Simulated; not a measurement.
Crystal: SiO2.

```
Si O
1.0
     4.91497    0.00000    0.00000
    -2.45748    4.25649    0.00000
     0.00000    0.00000    5.43130
Si O
3 6
Direct
  0.46891 0.00000 0.33333
  0.00000 0.46891 0.66667
  0.53109 0.53109 0.00000
  0.85583 0.58661 0.88178
  0.73078 0.14417 0.54844
  0.41339 0.26922 0.21511
  0.14417 0.73078 0.45156
  0.58661 0.85583 0.11822
  0.26922 0.41339 0.78489
```

The cell comes from a database or a generator and needn't be the stable form of this composition.

```yaml
Program: an electronic-structure code
Task: relaxation of cell and atoms
Functional: PBE
Dispersion: D4
Potentials_or_basis: built-in PAW
Cutoff: "420 eV (not typed: the program's choice for these potentials)"
k_mesh: 6 × 6 × 5
Occupations: fermi-dirac, width 0.05 eV
Spin: no spin polarisation
```

At the start: volume 12.63 Å³/atom.

Task: How do energy, volume and symmetry change on relaxing?

Result: It ends after 6 steps and the volume is 12.60 Å³/atom (-0.2 %); space group P3_121 (No. 152, to 0.05 Å).

The path:
| step | energy change (eV) | largest force (eV/Å) | volume (Å³) |
| --- | --- | --- | --- |
| 1 | 0.0000 | 0.2908 | 113.63 |
| 2 | -0.0129 | 0.1941 | 114.44 |
| 3 | -0.0184 | 0.0594 | 115.35 |
| 4 | -0.0292 | 0.0349 | 113.73 |
| 5 | -0.0304 | 0.0094 | 113.44 |
| 6 | -0.0298 | 0.0094 | 113.44 |

Final structure:
```yaml
crystal:
  lattice:
    - [4.91527, 0.00000, 0.00000]
    - [-2.45763, 4.25675, 0.00000]
    - [0.00000, 0.00000, 5.42180]
  atoms:
    - { symbol: Si, position: [0.46581, 0.00000, 0.33333] }
    - { symbol: Si, position: [0.00000, 0.46581, 0.66667] }
    - { symbol: Si, position: [0.53419, 0.53419, 0.00000] }
    - { symbol: O, position: [0.86388, 0.58982, 0.88680] }
    - { symbol: O, position: [0.72594, 0.13612, 0.55347] }
    - { symbol: O, position: [0.41018, 0.27406, 0.22013] }
    - { symbol: O, position: [0.13612, 0.72594, 0.44653] }
    - { symbol: O, position: [0.58982, 0.86388, 0.11320] }
    - { symbol: O, position: [0.27406, 0.41018, 0.77987] }
```

Caveat: the plane-wave basis is chosen anew once the cell has moved, so the energies of steps on either side of that aren't comparable; the pressure holds a Pulay correction of +0.6 GPa for the finite cutoff.

Time and hardware: a run of the PBE+D4 cell relaxation behind this (9 atoms in its input) took 16 s of wall time on 4 threads of Arm Neoverse V2, with a peak memory of 0.43 GiB. Command: `dft run input.yaml --threads 4 --pin off --max-ram 11264MiB --backend cpu --events-out ev --progress --plain --runs-dir out`. The host was shared, and the program was a development build.
